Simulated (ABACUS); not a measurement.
In2Pt (Damiaoite): equation of state with PBEsol

In2Pt (Damiaoite):

```
Pt In
1.0
     0.00000    3.18200    3.18200
     3.18200    0.00000    3.18200
     3.18200    3.18200    0.00000
Pt In
1 2
Direct
  0.00000 0.00000 0.00000
  0.75000 0.75000 0.75000
  0.25000 0.25000 0.25000
```

| Item | Value |
| --- | --- |
| Program | ABACUS 3.10.1 |
| Task | equation of state |
| Functional | PBEsol |
| Potentials or basis | PseudoDojo NC SR 0.4.1 PBEsol standard |
| Cutoff | 1143 eV |
| Density cutoff | 4572 eV |
| Basis | plane waves |
| k mesh | 7 × 7 × 7 |
| Occupations | fermi-dirac, width 0.05 eV |
| Spin | no spin polarisation |

```yaml
Equilibrium_volume: 21.62 Å³/atom
Bulk_modulus: 109 GPa
Pressure_derivative_of_the_bulk_modulus: 5.2
```

Energy against volume, from the lowest point:
| volume (Å³/atom) | energy (meV/atom) |
| --- | --- |
| 20.190 | 36.73 |
| 20.620 | 17.06 |
| 21.049 | 5.11 |
| 21.479 | 0.00 |
| 21.908 | 0.94 |
| 22.338 | 7.22 |
| 22.767 | 18.22 |

All runs of the series together: 82 s on 4 threads of Intel(R) Xeon(R) 6975P-C (Granite Rapids), with other jobs on the host.

Spin-orbit coupling is left out, which matters for the levels of Pt. Zero-point motion and thermal expansion aren't in these numbers.
